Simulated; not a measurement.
Write the native input for the program that does the following.

* Task: relaxation of cell and atoms
* Functional: PBEsol
* Potentials or basis: built-in PAW
* Cutoff: 420 eV (not typed: the program's choice for these potentials)
* k mesh: 8 × 8 × 4
* Occupations: fermi-dirac, width 0.05 eV
* Spin: no spin polarisation
* Target pressure: 10 GPa
* Target pressure (GPa): 10

Crystal: Ca.

```
Ca
1.0
     3.98000    0.00000    0.00000
    -1.99000    3.44678    0.00000
     0.00000    0.00000    6.52000
Ca
2
Cartesian
  1.9900 1.1489 4.8900
  0.0000 2.2979 1.6300
```

This isn't the form of Ca at room conditions, which is fcc.

These files were run (other wordings do the same):

input.yaml

```yaml
crystal:
  lattice:
    - [3.98, 0.0, 0.0]
    - [-1.99, 3.4467811071, 0.0]
    - [0.0, 0.0, 6.52]
  atoms:
    - { symbol: Ca, position: [0.6666666667, 0.3333333333, 0.75] }
    - { symbol: Ca, position: [0.3333333333, 0.6666666667, 0.25] }
hamiltonian:
  xc: pbesol
  pseudopotentials: { kind: paw }
kpoints:
  mp_grid: { grid: [8, 8, 4] }
scf:
  occupations: { method: fermi_dirac, width: 0.05 }
output:
  forces: true
  stress: true
  eigenvalues: true
relax:
  f_tol: 0.01
  max_steps: 40
  cell: { stress_tol: 0.05, p_target: 10.0 }
```

Potentials or basis: built-in PAW.

The run is started by

```sh
$ dft run input.yaml --threads 2 --pin off --max-ram 5632MiB --backend cpu --events-out ev --progress --plain --runs-dir out
```

Results of the run:

```
Relaxed volume                                         : 29.04 Å³/atom
Relaxed cell                                           : a = 3.442 Å, b = 3.442 Å, c = 5.660 Å, α = 90.00°, β = 90.00°, γ = 120.00°
Space group after relaxing (to 0.05 Å)                 : P6_3/mmc (No. 194)
Energy change on relaxing (the enthalpy is what falls) : +279.7 meV/atom
Ionic steps                                            : 7
Pressure after relaxing                                : 10.0 GPa
Band gap on the k mesh                                 : none (metal or under the smearing width)
```

Caveat: the volume moved by over 15 %; the plane-wave basis is chosen anew once the cell has moved, so the energies of steps on either side of that aren't comparable; the PAW data sets come from PBE, with cores solved anew for the run's functional, which leaves a small shift of forces and pressure.

Run time: 5.8 s on 2 threads of Arm Neoverse V2, on a shared host, peak memory 0.33 GiB.
